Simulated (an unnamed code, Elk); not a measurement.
Density of states of MnHg

```
Mn Hg
1.0
     3.31500    0.00000    0.00000
     0.00000    3.31500    0.00000
     0.00000    0.00000    3.31500
Mn Hg
1 1
Direct
  0.50000 0.50000 0.50000
  0.00000 0.00000 0.00000
```

The cell is COD entry 1522376, as deposited and not checked against the literature; nothing was relaxed.

Runs of this kind can end on a higher state of the open shell or of the magnetic order, so this needn't be the ground state of the method.

Spin–orbit coupling is left out, though it moves levels of the heavy atoms by tenths of an eV or more.

The calculation used DFT, PBE, all-electron APW+lo, Dirac cores, scalar-relativistic bands in Elk 11.2.3 with local patches.

Sampling and basis: a Γ-centred 10×10×10 k mesh, Fermi–Dirac smearing of 0.0544 eV, R·Kmax = 8 on the mean sphere radius, lmax = 10, spin-polarised from start moments Mn1 up, ending with a cell moment of 3.90 μB; the unnamed code's LAPW agrees with Elk's plain run of this crystal in finding no gap and within 0.2 μB a magnetic atom in the moment (where the two part, Elk's levels and gaps are left out).

Question: Which of the resolved shells contributes most within 0.3 eV of the Fermi level?

Answer: Mn d, with 61 % of all states there; Hg p follows with 7 %.

Question: Where is the centre of the filled Mn d states between -15 eV and the top of the filled states?

Answer: -2.50 eV from the Fermi level.

Question: Tabulate the density of states.

Answer: States per eV and cell, averaged over 0.6 eV, from -5.5 to 3.5 eV, with energies (bin centres) from the Fermi level; empty bins are left out. The partial columns, the largest 4 alone, are parts inside the muffin-tin spheres by angular momentum, or the part between the spheres (interstitial), summed over atoms of an element and both spins.
| E (eV) | spin-up | spin-down | Mn d | interstitial | Hg p | Hg s |
| --- | --- | --- | --- | --- | --- | --- |
| -5.3 | 0.38 | 0.29 | 0.06 | 0.18 | 0.03 | 0.20 |
| -4.8 | 0.39 | 0.29 | 0.12 | 0.18 | 0.03 | 0.21 |
| -4.2 | 0.23 | 0.22 | 0.11 | 0.13 | 0.03 | 0.11 |
| -3.6 | 0.74 | 0.18 | 0.46 | 0.22 | 0.08 | 0.06 |
| -3.0 | 2.74 | 0.17 | 2.13 | 0.44 | 0.12 | 0.03 |
| -2.4 | 3.35 | 0.22 | 2.92 | 0.36 | 0.09 | 0.02 |
| -1.9 | 1.28 | 0.42 | 1.17 | 0.27 | 0.11 | 0.02 |
| -1.3 | 0.48 | 0.69 | 0.49 | 0.34 | 0.17 | 0.03 |
| -0.7 | 0.44 | 0.63 | 0.46 | 0.30 | 0.14 | 0.04 |
| -0.1 | 0.36 | 1.04 | 0.77 | 0.34 | 0.12 | 0.04 |
| 0.5 | 0.28 | 1.78 | 1.44 | 0.37 | 0.09 | 0.04 |
| 1.0 | 0.26 | 2.33 | 1.99 | 0.33 | 0.07 | 0.05 |
| 1.6 | 0.30 | 1.37 | 1.22 | 0.21 | 0.05 | 0.07 |
| 2.2 | 0.34 | 0.97 | 0.82 | 0.21 | 0.08 | 0.09 |
| 2.8 | 0.38 | 0.51 | 0.35 | 0.21 | 0.10 | 0.10 |
| 3.3 | 0.34 | 0.47 | 0.25 | 0.21 | 0.09 | 0.10 |

Wall time with 2 atoms in the input: unnamed code, 92 s on one thread (processor not recorded). Time covers all that its run computed. Some hosts were shared, and the unnamed code was a development build.
